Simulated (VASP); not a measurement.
# CuI (Marshite) (F-43m) in VASP: a series of runs, part 3 of 3

VASP 6.6.1. The steps go on from the part before.

### Step 5. Single point, RPBE

run.py reads:

```python
from ase.calculators.vasp import Vasp
from ase.dft.bandgap import bandgap
from ase.spacegroup import crystal

atoms = crystal(
    ['I', 'Cu'],
    basis=[[0.0, 0.0, 0.0], [0.25, 0.25, 0.25]],
    spacegroup=216,
    setting=1,
    cellpar=[6.063, 6.063, 6.063, 90.0, 90.0, 90.0],
    primitive_cell=True,
)
calc = Vasp(
    directory='calc',
    xc='rpbe',
    pp='PBE',
    setups='materialsproject',
    prec='Accurate',
    encut=520,
    ediff=1e-06,
    ismear=0,
    sigma=0.05,
    lreal=False,
    lasph=True,
    nelm=100,
    algo='Normal',
    isif=2,
    lwave=False,
    lcharg=False,
    kpts=[8, 8, 8],
    gamma=True,
)
atoms.calc = calc

print('energy (eV):', atoms.get_potential_energy())
print('free energy (eV):', atoms.get_potential_energy(force_consistent=True))
print('forces (eV/A):')
print(atoms.get_forces())
print('stress (eV/A^3, Voigt):', atoms.get_stress())
print('Fermi level (eV):', calc.get_fermi_level())
gap, top, bottom = bandgap(calc)
print('band gap (eV):', gap, 'from (spin, k, band)', top, 'to', bottom)
```

Potentials or basis: VASP PAW PBE potentials, release 64 (I, Cu_pv).

Launch:

```console
> python run.py
```

The program printed:

```text
energy (eV): -4.82556862
free energy (eV): -4.82556862
forces (eV/A):
[[-0. -0. -0.]
 [ 0.  0.  0.]]
stress (eV/A^3, Voigt): [-0.01062327 -0.01062327 -0.01062327  0.          0.          0.        ]
Fermi level (eV): 4.66356404
band gap (eV): 1.2504 from (spin, k, band) (0, np.int64(0), np.int64(11)) to (0, np.int64(0), np.int64(12))
```

OUTCAR:

```text
ENCUT = 520.000000
   EDIFF = 1.00e-06
   GGA = RP
   PREC = Accurate
   ISIF = 2
   ISMEAR = 0
   NELM = 100
   LASPH = .TRUE.
   LREAL = .FALSE.

 ion  position               nearest neighbor table
   1  0.000  0.000  0.000-   2 2.63   2 2.63   2 2.63   2 2.63
   2  0.250  0.250  0.250-   1 2.63   1 2.63   1 2.63   1 2.63

  LATTYP: Found a face centered cubic cell.
 ALAT       =     6.0630000000

  Lattice vectors:

 A1 = (   0.0000000000,   3.0315000000,   3.0315000000)
 A2 = (   3.0315000000,   0.0000000000,   3.0315000000)
 A3 = (   3.0315000000,   3.0315000000,   0.0000000000)

Analysis of symmetry for initial positions (statically):
=====================================================================
 Subroutine PRICEL returns:
 Original cell was already a primitive cell.

 Routine SETGRP: Setting up the symmetry group for a
 face centered cubic supercell.

 Subroutine GETGRP returns: Found 24 space group operations
 (whereof 24 operations were pure point group operations)
 out of a pool of 48 trial point group operations.

The static configuration has the point symmetry T_d .

Analysis of symmetry for dynamics (positions and initial velocities):
[... 167 lines left out ...]
 cond. band min:       5.6925275033   @ k =   0.0000   0.0000   0.0000
 fundamental gap:      1.2504728088
 Fermi energy:         4.6635640385

 k-point     1 :       0.0000    0.0000    0.0000
  band No.  band energies     occupation
      1     -64.4954      2.00000
      2     -64.4953      2.00000
      3     -64.4953      2.00000
      4      -9.5875      2.00000
      5       0.7827      2.00000
      6       0.7827      2.00000
[... 528 lines left out ...]
      3     -64.4956      2.00000
      4      -8.8493      2.00000
      5      -0.6886      2.00000
      6      -0.0993      2.00000
[... 8 lines left out ...]
     15      10.5051      0.00000
     16      10.9002      0.00000

------------------------ aborting loop because EDIFF is reached ----------------------------------------

  FORCE on cell =-STRESS in cart. coord.  units (eV):
  Direction    XX          YY          ZZ          XY          YZ          ZX
  --------------------------------------------------------------------------------------
  -------------------------------------------------------------------------------------
  Total        0.5919167      0.5919167      0.5919167      0.0000000      0.0000000     -0.0000000
  in kB       17.0203483     17.0203483     17.0203483      0.0000000      0.0000000     -0.0000000
  external PRESSURE =      17.0203483 kB  Pullay stress =       0.0000000 kB

 VOLUME and BASIS-vectors are now :
 -----------------------------------------------------------------------------
  energy-cutoff  :      520.00
  volume of cell :       55.72
      direct lattice vectors                 reciprocal lattice vectors
     0.000000000  3.031500000  3.031500000    -0.164934851  0.164934851  0.164934851
     3.031500000  0.000000000  3.031500000     0.164934851 -0.164934851  0.164934851
     3.031500000  3.031500000  0.000000000     0.164934851  0.164934851 -0.164934851

 POSITION                                       TOTAL-FORCE (eV/Angst)
 -----------------------------------------------------------------------------------
      0.00000      0.00000      0.00000        -0.000000     -0.000000     -0.000000
      1.51575      1.51575      1.51575         0.000000      0.000000      0.000000
 -----------------------------------------------------------------------------------
    total drift:                                0.000003      0.000003      0.000003

  FREE ENERGIE OF THE ION-ELECTRON SYSTEM (eV)
  ---------------------------------------------------
  free  energy   TOTEN  =        -4.8255686221 eV

  energy  without entropy=       -4.8255686221  energy(sigma->0) =       -4.82556862
```

INCAR:

```text
ENCUT = 520.000000
SIGMA = 0.050000
EDIFF = 1.00e-06
ALGO = Normal
GGA = RP
PREC = Accurate
ISIF = 2
ISMEAR = 0
NELM = 100
LASPH = .TRUE.
LCHARG = .FALSE.
LWAVE = .FALSE.
LREAL = .FALSE.
```

Run time: 22 s. Hardware: 1 thread of Intel Xeon Platinum 8488C (Sapphire Rapids), shared host; peak memory 0.18 GiB.

What came out:

```yaml
Free_energy: -4.8256 eV
Pressure: 1.7 GPa
Band_gap_on_the_k_mesh: 1.25 eV, direct
```

Caveat: the PAW data sets were made with another functional, which shifts forces and pressure a little; spin-orbit coupling is left out, which moves the levels of the heavy elements.

### Step 6. Single point, HSE06+D3(BJ)

run.py reads:

```python
from ase.calculators.vasp import Vasp
from ase.dft.bandgap import bandgap
from ase.io import read

atoms = read('CuI.cif')
calc = Vasp(
    directory='calc',
    xc='hse06',
    pp='PBE',
    setups='materialsproject',
    prec='Accurate',
    encut=300,
    ediff=1e-07,
    ismear=1,
    sigma=0.2,
    lreal=False,
    lasph=True,
    nelm=100,
    algo='Normal',
    isif=2,
    lwave=False,
    lcharg=False,
    precfock='Fast',
    ivdw=12,
    vdw_s6=1.0,
    vdw_s8=2.31,
    vdw_a1=0.383,
    vdw_a2=5.685,
    kpts=[4, 4, 4],
    gamma=True,
    nbands=19,
)
atoms.calc = calc

print('energy (eV):', atoms.get_potential_energy())
print('free energy (eV):', atoms.get_potential_energy(force_consistent=True))
print('forces (eV/A):')
print(atoms.get_forces())
print('stress (eV/A^3, Voigt):', atoms.get_stress())
print('Fermi level (eV):', calc.get_fermi_level())
gap, top, bottom = bandgap(calc)
print('band gap (eV):', gap, 'from (spin, k, band)', top, 'to', bottom)
```

CuI.cif reads:

```cif
data_CuI
_cell_length_a 4.28718841
_cell_length_b 4.28718841
_cell_length_c 4.28718841
_cell_angle_alpha 60.00000000
_cell_angle_beta 60.00000000
_cell_angle_gamma 60.00000000
_space_group_name_H-M_alt 'P1'
_space_group_name_Hall 'P 1'
_space_group_IT_number 1
loop_
_space_group_symop_operation_xyz
'x,y,z'
loop_
_atom_site_label
_atom_site_type_symbol
_atom_site_symmetry_multiplicity
_atom_site_Wyckoff_symbol
_atom_site_fract_x
_atom_site_fract_y
_atom_site_fract_z
_atom_site_occupancy
I1 I 1 a 0.0000000000 0.0000000000 0.0000000000 1
Cu1 Cu 1 a 0.7500000000 0.7500000000 0.7500000000 1
```

Potentials or basis: VASP PAW PBE potentials, release 64 (I, Cu_pv).

Launch:

```console
> python run.py
```

Wall time 2.7 min (1 thread of Intel Xeon Platinum 8488C (Sapphire Rapids), shared host); peak memory 0.24 GiB.

The run converged, but a check on its numbers failed (symmetry, net force, bounds or a known fault of this set-up), so they aren't taken as properties of the crystal.

Caveat: the k mesh is coarse (spacing up to 0.45 Å⁻¹), so the values aren't converged, least of all with exact exchange; the cutoff lies under the usual one of these potentials, so the numbers hold a large basis-set error; the pressure on the cell as given is tens of GPa; the PAW data sets were made with another functional, which shifts forces and pressure a little; spin-orbit coupling is left out, which moves the levels of the heavy elements.

### Step 7. Summary

```tsv
task	level	potentials or basis	spin	cell	k mesh	cutoff (eV)	smearing	gap on the mesh (eV)	pressure (GPa)
relaxation of cell and atoms	PBEsol+rVV10	VASP PAW PBE potentials, release 64 (I, Cu)	SOC, no magnetisation	relaxed	6 × 6 × 6	600	gaussian 0.01 eV	-	0.0
single point	RPBE	VASP PAW PBE potentials, release 64 (I_GW, Cu_sv_GW)	off	as given	5 × 5 × 5	600	gaussian 0.01 eV	1.24	1.4
single point	RPBE	VASP PAW PBE potentials, release 64 (I, Cu_pv)	off	as given	8 × 8 × 8	520	gaussian 0.05 eV	1.25	1.7
```

Caveats: the PAW data sets were made with another functional, which shifts forces and pressure a little; spin-orbit coupling is left out, which moves the levels of the heavy elements (some runs).

Absolute energies hang on the potentials; compare differences alone.
